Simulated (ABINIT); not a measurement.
Wanted: the native input for an ABINIT 10.8.3 (patched build) run.

```
Task                                            : equation of state
Functional                                      : rPW86PBE
Potentials or basis                             : JTH PAW PBE v2.0
Cutoff                                          : 626 eV
k mesh                                          : 9 × 9 × 9
Occupations                                     : fermi-dirac, width 0.05 eV
Spin                                            : no spin polarisation
Fine-grid cutoff                                : 1224.51 eV
Exchange and correlation inside the PAW spheres : full angular mesh (pawxcdev 0, this build's default; the released program takes 1)
```

The system is SrO.

```
Sr O
1.0
     0.00000    2.56630    2.56630
     2.56630    0.00000    2.56630
     2.56630    2.56630    0.00000
Sr O
1 1
Cartesian
  2.5663 2.5663 2.5663
  0.0000 0.0000 0.0000
```

The input as run:

run.abi

```
# Datasets: one volume each
ndtset 7
getwfk -1
scalecart1 3*0.9795861087
scalecart2 3*0.9864848297
scalecart3 3*0.9932883884
scalecart4 3*1.0000000000
scalecart5 3*1.0066227096
scalecart6 3*1.0131594038
scalecart7 3*1.0196128224

# Pseudopotentials
pp_dirpath "./"
pseudos "Sr.GGA_PBE-JTH.xml, O.GGA_PBE-JTH.xml"

# Structure
acell 6.8583759662 6.8583759662 6.8583759662
rprim
     0.0000000000     0.7071067812     0.7071067812
     0.7071067812     0.0000000000     0.7071067812
     0.7071067812     0.7071067812     0.0000000000
ntypat 2
znucl 38 8
natom 2
typat 1 2
xred
     0.5000000000     0.5000000000     0.5000000000
     0.0000000000     0.0000000000     0.0000000000

# Plane-wave basis
ecut 23.0
pawecutdg 45.0

# k points
kptopt 1
ngkpt 9 9 9
nshiftk 1
shiftk 0.0 0.0 0.0

# Exchange and correlation
ixc -144130

# Bands and occupations
nband 12
occopt 3
tsmear 0.00183747

# SCF cycle
nstep 100
tolvrs 1.0e-9

# Output
iomode 3
prtwf 1
prtden 0
prteig 0
prtebands 0
enunit 2
```

Potentials or basis: JTH PAW PBE v2.0.

The run is started by

```bash
$ abinit run.abi > log 2>&1
```

Results of the run:

The equilibrium volume is 17.94 Å³/atom (rough: see the caveat) and the bulk modulus is 83 GPa (rough).

Caveat: pressures at fixed basis lie under the slope of the energies; the minimum lies near or beyond the end of the volumes run; the PAW data sets were made with another functional, which shifts forces and pressure a little.

Wall time 2.3 min on 1 thread of AMD EPYC 7R43 64-Core Processor (Zen 3), with other jobs on the host, peak memory 0.14 GiB.
